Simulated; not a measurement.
# SrMn2As2 (P-3m1): equation of state

One table from this session's results is given with a row withheld; the runs are named, their logs left out.

Computed with an electronic-structure code (DFT PBE, scalar-relativistic, plane waves, PAW, unless a step's input says otherwise).

3 further runs of the same task are left out: 2 that didn't finish, 1 set aside as unsound or not needed. Runs told in other sessions of the task aren't counted.

## The structure to begin with

It takes space group P-3m1 (No. 164, trigonal). Conventional cell: a = 4.224 Å, b = 4.224 Å, c = 7.272 Å, α = 90.00°, β = 90.00°, γ = 120.00°. Around As (site symmetry 3m) lie 4 Mn at 2.44 to 2.57 Å and 3 Sr at 3.16 Å. Around Mn (site symmetry 3m) lie 4 As at 2.44 to 2.57 Å. Sr (site symmetry -3m) is surrounded by 6 As at 3.16 Å.

Structure file:

```
CELL_PARAMETERS angstrom
4.22427 0.00000 0.00000
-2.11213 3.65832 0.00000
0.00000 0.00000 7.27210
ATOMIC_POSITIONS crystal
As 0.66667 0.33333 0.72415
As 0.33333 0.66667 0.27585
Mn 0.66667 0.33333 0.38883
Mn 0.33333 0.66667 0.61117
Sr 0.00000 0.00000 0.00000
```

This cell comes from an earlier session at PBE: 22.476 Å³/atom at 0.01 GPa, on a 8×8×4 mesh. The large moments point both ways and cancel.

Volume factors to run: 0.980, 1.020, 0.960, 1.040, 1.070, 1.100, 0.945.

Set-up of the first run:

input.yaml reads:

```yaml
crystal:
  lattice:
    - [4.1959145182, 0.0, 0.0]
    - [-2.0979572591, 3.6337685649, 0.0]
    - [0.0, 0.0, 7.2232967506]
  atoms:
    - { symbol: As, position: [0.6666666667, 0.3333333333, 0.724149331] }
    - { symbol: As, position: [0.3333333333, 0.6666666667, 0.2758504256] }
    - { symbol: Mn, position: [0.6666666667, 0.3333333333, 0.3888311329], spin: 3.91 }
    - { symbol: Mn, position: [0.3333333333, 0.6666666667, 0.6111685811], spin: -3.91 }
    - { symbol: Sr, position: [0.0, 0.0, 5.294e-07] }
basis:
  ecutwfc: 420
  ecutrho_ratio: 4
kpoints:
  mp_grid: { grid: [8, 8, 4] }
hamiltonian:
  xc: pbe
scf:
  occupations: { method: gaussian, width: 0.05 }
output:
  forces: true
  stress: true
  eigenvalues: true
  populations: true
magnetization:
  spin_polarized: true
relax:
  f_tol: 0.01
  max_steps: 40
  cell: { stress_tol: 0.1, fix: [volume] }
```

Run with:

```
> dft run input.yaml --threads 4 --pin off --max-ram 7168MiB --backend cpu --events-out ev --progress --plain --runs-dir out
```

Steps of the session up to this table: At 0.980 of the relaxed volume; At 1.020 of the relaxed volume; Scaling the volume by 0.960; Volume × 1.040; At 1.070 of the relaxed volume; Scaling the volume by 1.100; At 0.945 of the relaxed volume.

One of the session's tables, all rows but one given; the rest of the session is left out.

It belongs to the step «The fit». 

| volume (Å³/atom) | energy (meV/atom) | pressure (GPa) | moment of atom 3 (μB) |
| --- | --- | --- | --- |
| 21.240 | 11.86 | 3.21 | 3.39 |
| 21.577 | ? | ? | ? |
| 22.027 | 1.50 | 1.08 | 3.50 |
| 22.476 | 0.00 | 0.01 | 3.55 |
| 22.926 | 1.30 | -0.93 | 3.60 |
| 23.375 | 5.13 | -1.81 | 3.65 |
| 24.050 | 15.18 | -2.96 | 3.71 |
| 24.724 | 29.81 | -3.98 | 3.76 |

Q: Estimate the row for volume (Å³/atom) = 21.577 from the others.

Worked estimate for «energy (meV/atom)». A straight line through the neighbours (21.240, 11.86) and (22.027, 1.50) gives 11.86 + (1.50 − 11.86) × (21.577 − 21.240) / (22.027 − 21.240) = 7.42; a parabola fitted to 3 rows on both sides gives 6.22.

**Answer.** energy (meV/atom): 6.13; pressure (GPa): 2.25; moment of atom 3 (μB): 3.44. In «energy (meV/atom)» the line misses by +1.29 and the parabola by +0.09.

Caveats from the session: Warnings in the runs' records: stability check not made.

Run times: 8 of the runs behind this (inputs of 5 atoms) took 30 to 85 s of wall time each (median 43 s), on 4 threads of Arm Neoverse V2. The hosts were shared, so the times are rough. The program was a development build.
